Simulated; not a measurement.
The calculation used DFT PBE, scalar-relativistic, plane waves, PAW. All cells share a 420 eV cutoff and Γ-centred k meshes spaced at most about 0.3 Å⁻¹ (about 0.25 or finer for metals, 2π included). No spin polarisation.

These are static total energies at zero pressure.

Compare these two cells of CdSe2, each relaxed at this level.

A.

```
Cd Se
1.0
     3.72118    0.00000    0.00000
     0.00000    3.72118    0.00000
     0.00000    0.00000    5.45019
Cd Se
1 2
Cartesian
  0.0000 0.0000 0.0000
  1.8606 1.8606 1.4660
  1.8606 1.8606 3.9842
```

B.

```
Cd Se
1.0
     6.74226    0.00000    0.00000
     0.00000    6.74226    0.00000
     0.00000    0.00000    6.74226
Cd Se
4 8
Direct
  0.50000 0.50000 0.00000
  0.50000 0.00000 0.50000
  0.00000 0.50000 0.50000
  0.00000 0.00000 0.00000
  0.10260 0.89740 0.39740
  0.89740 0.39740 0.10260
  0.39740 0.10260 0.89740
  0.60260 0.60260 0.60260
  0.89740 0.10260 0.60260
  0.10260 0.60260 0.89740
  0.60260 0.89740 0.10260
  0.39740 0.39740 0.39740
```

Task: Which is lower in energy, and by how much?

Result: B is lower, by 295 meV/atom. A has space group P4/mmm (No. 123), 25.2 Å³/atom and no gap on its mesh; B has the pyrite type, space group Pa-3 (No. 205), 25.5 Å³/atom and a gap of 0.70 eV. Counting Se atoms around Cd (those within 1.25 times the shortest such distance or 1.15 times the sum of covalent radii, 1.27 where that leaves under three), A has Cd 8 and B has Cd 6. A and B both hold Se–Se pairs. Origin: A, invented; B, reached from a Materials Project cell. Shaken at random and relaxed again, B came back.

Kohn–Sham gaps at this level usually fall short of measured ones. Cells without such a test can be saddle points.
